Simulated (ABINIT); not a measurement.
# K2S in ABINIT: the effect of functional

The system is K2S.

```
CELL_PARAMETERS angstrom
0.00000 3.70694 3.70694
3.70694 0.00000 3.70694
3.70694 3.70694 0.00000
ATOMIC_POSITIONS crystal
K 0.25000 0.25000 0.25000
K 0.75000 0.75000 0.75000
S 0.00000 0.00000 0.00000
```

The cell is a database's computed one.

Alike in all runs:

- Program: ABINIT 10.8.3 (patched build)
- Task: single point
- Potentials or basis: SPMS NC PBE v1.0
- Cutoff: 490 eV
- k mesh: 4 × 4 × 4
- Occupations: fixed
- Spin: no spin polarisation

```csv
functional,gap on the mesh (eV),pressure (GPa)
PBEsol,2.27,-0.6
HSE06,?,?
PBE0,4.00,0.0
```

**Question.** What does the run with functional HSE06 give?

**Answer.** gap on the mesh 3.26 eV; pressure 0.0 GPa.

Caveats: the potentials were made for another functional, which shifts forces and pressure; Libxc's HSE differs a little from that of other programs (some runs).

A k mesh can miss the band edges.

Runs at the PBE level aren't shown here.

Wall times with 3 atoms in the input: PBEsol single point, 2.4 s; PBE0 single point, 9.2 min; HSE06 single point, 9.4 min. They ran on 8 MPI ranks of Arm Neoverse V2. The times give a sense of scale, and aren't a controlled comparison. The hosts were shared, so the times are rough.
